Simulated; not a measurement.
# Co: the effect of functional

Co:

```
Co
1.0
     2.43717    0.00000    0.00000
    -1.21859    2.11065    0.00000
     0.00000    0.00000    7.97892
Co
4
Direct
  0.66667 0.33333 0.75000
  0.00000 0.00000 0.50000
  0.33333 0.66667 0.25000
  0.00000 0.00000 0.00000
```

The cell isn't the ideal one: volume scaled by 0.96.

Alike in all runs:

| Quantity | Value |
| --- | --- |
| Program | unnamed code |
| Task | single point |
| Potentials or basis | all-electron LAPW, scalar-relativistic |
| Cutoff | 300 eV (chosen from the basis error) |
| Basis error allowed | 0.002 eV/atom |
| k mesh | 12 × 12 × 4 |
| Occupations | fermi-dirac, width 0.05 eV |
| Spin | collinear spin, ferromagnetic start |
| Starting moments | [2.0, 2.0, 2.0, 2.0] μB |

```csv
functional,pressure (GPa),moment (μB)
LDA,-6.2,6.14
PBEsol,3.4,6.37
r2SCAN,?,?
```

Problem. What does the run with functional r2SCAN give?

Solution. Pressure 10.3 GPa; moment 7.04 μB.

Runs at the PBE level aren't shown here.

Wall times with 4 atoms in the input: PBEsol single point, 22 s; LDA single point, 23 s; r2SCAN single point, 41 s. They ran on 4 threads of Intel Xeon Platinum 8375C (Ice Lake). The times give a sense of scale, and aren't a controlled comparison. The hosts were shared, and the program was a development build.
